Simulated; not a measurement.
Input and command of a calculation (plane waves; scalar-relativistic PAW potentials unless the input names others):

```yaml
crystal:
  lattice:
    - [3.8049420517, 0.0, 0.0]
    - [0.0, 3.8049420517, 0.0]
    - [0.0, 0.0, 3.8049420517]
  atoms:
    - { symbol: Rb, position: [0.0, 0.0, 0.0] }
    - { symbol: Cl, position: [0.5, 0.5, 0.5] }
basis:
  ecutwfc: "30 meV"
kpoints:
  mp_grid: { grid: [6, 6, 6] }
hamiltonian:
  xc: r2scan
scf:
  occupations: { method: gaussian, width: 0.02 }
  max_iter: 80
output:
  forces: true
  eigenvalues: true
  stress: true
```

```bash
dft run input.yaml --threads 1 --pin off --max-ram 1331MiB --backend cpu --events-out ev --progress --plain --runs-dir out
```

What is wrong with this input?

The program refuses it, because of a cutoff in the wrong unit (basis.ecutwfc: 500 → "30 meV"). With the sound run's settings it is accepted.

Abridged log:
```
Error: inconsistent input (basis.ecutwfc, kpoints): the smallest per-k basis holds n_pw = 0 plane waves (k-point 1, counted from 0 among those solved) but the deck needs at least 9 band(s) per channel, and no run solves more bands than the smallest per-k basis has plane waves; raise basis.ecutwfc until the smallest per-k basis, which caps the automatic band count, holds at least 9 plane waves
```